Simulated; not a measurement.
Crystal: TiNCl.

```
Ti Cl N
1.0
     3.25800    0.00000    0.00000
     0.00000    3.93700    0.00000
     0.00000    0.00000    7.80300
Ti Cl N
2 2 2
Direct
  0.50000 0.00000 0.90000
  0.00000 0.50000 0.10000
  0.00000 0.00000 0.67000
  0.50000 0.50000 0.33000
  0.00000 0.00000 0.05000
  0.50000 0.50000 0.95000
```

Base run:

| Property | Result |
| --- | --- |
| Program | unnamed code |
| Functional | PBEsol |
| Potentials or basis | all-electron LAPW, scalar-relativistic |
| Cutoff | 343 eV |
| Density cutoff | 1372 eV |
| Basis error allowed | 0.002 eV/atom |
| k mesh | 8 × 7 × 4 |
| Occupations | fermi-dirac, width 0.05 eV |
| Spin | no spin polarisation |

Its results: band gap on the k mesh 0.56 eV, direct; pressure -1.6 GPa; largest force 0.676 eV/Å.

Problem. The run is repeated on the same cell with these changes: functional from PBEsol to LDA. What comes out?

Solution. Band gap on the k mesh 0.53 eV, direct; pressure -5.1 GPa; largest force 0.793 eV/Å.

LDA binds more tightly than PBEsol, so the same cell stands under less pressure.

Not every run made on this cell is shown here.

Wall-clock times with 6 atoms in the input: LDA band structure, 28 s; PBEsol band structure, 32 s. They ran on 4 threads of Intel Xeon Platinum 8488C (Sapphire Rapids). The times give a sense of scale, and aren't a controlled comparison. The hosts were shared, and the program was a development build.
